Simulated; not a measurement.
Crystal: LaSe.

```
La Se
1.0
     0.00000    3.03000    3.03000
     3.03000    0.00000    3.03000
     3.03000    3.03000    0.00000
La Se
1 1
Direct
  0.00000 0.00000 0.00000
  0.50000 0.50000 0.50000
```

```yaml
Program: an electronic-structure code
Task: relaxation of cell and atoms
Functional: BLYP
Dispersion: D4
Potentials_or_basis: all-electron LAPW, scalar-relativistic
Basis_error_allowed: 0.001 eV/atom
k_mesh: 8 × 8 × 8
Occupations: fermi-dirac, width 0.05 eV
Spin: no spin polarisation
```

At the start: volume 27.82 Å³/atom.

Q: Where does the relaxation end?

A: Over 5 steps the energy falls by 2.8 meV/atom and the volume is 28.41 Å³/atom (+2.1 %); space group Fm-3m (No. 225, to 0.05 Å).

The path:
```
step  energy change (eV)  largest force (eV/Å)  volume (Å³)
   1              0.0000                0.0000        55.64
   2             -0.0001                0.0000        58.05
   3             -0.0056                0.0000        56.87
   4             -0.0056                0.0000        56.83
   5             -0.0056                0.0000        56.83
```

Final structure:
```
La Se
1.0
     0.00000    3.05147    3.05147
     3.05147    0.00000    3.05147
     3.05147    3.05147    0.00000
La Se
1 1
Cartesian
  0.0000 0.0000 0.0000
  3.0515 3.0515 3.0515
```

Cost: the BLYP+D4 cell relaxation behind this (2 atoms in its input) took 13 s of wall time on 2 threads of Arm Neoverse V1, with a peak memory of 0.31 GiB. The command was `dft run input.yaml --threads 2 --pin off --max-ram 6144MiB --backend cpu --events-out ev --progress --plain --runs-dir out`. The host was shared with other jobs. The program was a development build.
